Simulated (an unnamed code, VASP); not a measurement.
# One calculation of NiO2, two programs

File INCAR:

```
SYSTEM = NiO2
ALGO = Normal
EDIFF = 1E-7
ENCUT = 520
GGA = PS
ISIF = 2
ISMEAR = -1
ISPIN = 2
LASPH = .TRUE.
LCHARG = .FALSE.
LMAXMIX = 4
LORBIT = 11
LREAL = .FALSE.
LWAVE = .FALSE.
MAGMOM = 1 0 0
NBANDS = 22
NELM = 120
PREC = Accurate
SIGMA = 0.05
```

KPOINTS

```
k-points
0
G
  11 11 6
  0 0 0
```

Contents of POSCAR:

```
NiO2
1.0
    2.4213391044     -1.3976064269      0.0000000000
    2.4213391044      1.3976064269      0.0000000000
   -1.5965345570      0.0000000000      4.4949336426
Ni O
1 2
Direct
    0.0000000000      0.0000000000      0.0000000000
    0.2620000000      0.2620000000      0.7690000000
    0.7380000000      0.7380000000      0.2310000000
```

The input input.yaml:

```yaml
crystal:
  lattice:
    - [2.4213391044, -1.3976064269, 0.0]
    - [2.4213391044, 1.3976064269, 0.0]
    - [-1.596534557, 0.0, 4.4949336426]
  atoms:
    - { symbol: Ni, position: [0.0, 0.0, 0.0], spin: 1.0 }
    - { symbol: O, position: [0.262, 0.262, 0.769] }
    - { symbol: O, position: [0.738, 0.738, 0.231] }
hamiltonian:
  xc: pbesol
  pseudopotentials: { kind: paw }
magnetization:
  spin_polarized: true
kpoints:
  mp_grid: { grid: [11, 11, 6] }
scf:
  occupations: { method: fermi_dirac, width: 0.05 }
output:
  forces: true
  stress: true
  eigenvalues: true
```

Change from the starting cell: volume scaled by 0.98.

Alike in both runs: task single point; functional PBEsol; k mesh 11 × 11 × 6; occupations fermi-dirac, width 0.05 eV; collinear spin, ferromagnetic start.

|  | VASP | unnamed code |
| --- | --- | --- |
| version | VASP 6.6.1 | unnamed code |
| potentials or method | VASP PAW PBE potentials, release 64 (Ni, O) | unnamed-code PAW |
| plane-wave cutoff (eV) | 520 | 420 |
| valence electrons in the cell | 22 | 30 |

The unnamed code gave:

| Quantity | Value |
| --- | --- |
| gap on the k mesh at the Fermi level (eV) | 0.69 |
| least direct gap on the mesh (eV) | 0.85 |
| pressure (GPa) | -14.4 |
| largest component of the traceless stress (GPa) | 4.35 |
| rms of the force components (eV/Å) | 0.911 |
| net moment per atom (μB) | 0.00 |

Task: What did VASP give for the same quantities?

Result: gap on the k mesh at the Fermi level (eV): 0.66; least direct gap on the mesh (eV): 0.82; pressure (GPa): -13.8; largest component of the traceless stress (GPa): 4.45; rms of the force components (eV/Å): 0.876; net moment per atom (μB): 0.00.

Atom by atom the forces differ by 0.035 eV/Å (rms over components). The two sets of potentials don't hold the same shells in valence.

Caveats: the PAW data sets were made with another functional, which shifts forces and pressure a little (VASP); an odd mesh through Γ misses points on the zone boundary, where band edges often lie (VASP); odd divisions of the mesh miss points on the zone boundary, where band edges often lie, so the gap on the mesh can be too wide (unnamed code); the pressure holds a Pulay correction of +1.0 GPa for the finite cutoff (unnamed code); the PAW data sets come from PBE, with cores solved anew for the run's functional, which leaves a small shift of forces and pressure (unnamed code); forces of over 1 eV/Å show positions far from the minimum, so gaps and moduli don't describe the material at rest (unnamed code); the starting moments weren't kept (unnamed code).

Cost of the runs:

- unnamed code: 14 s of wall time on 1 thread of an Intel Xeon at 2.3 GHz, started by `dft run input.yaml --threads 1 --pin off --max-ram 3584MiB --backend cpu --events-out ev --progress --plain --runs-dir out`.

Each run was timed once on a shared host, so it is rough. A run may also have computed things that aren't shown. The unnamed code was a development build.
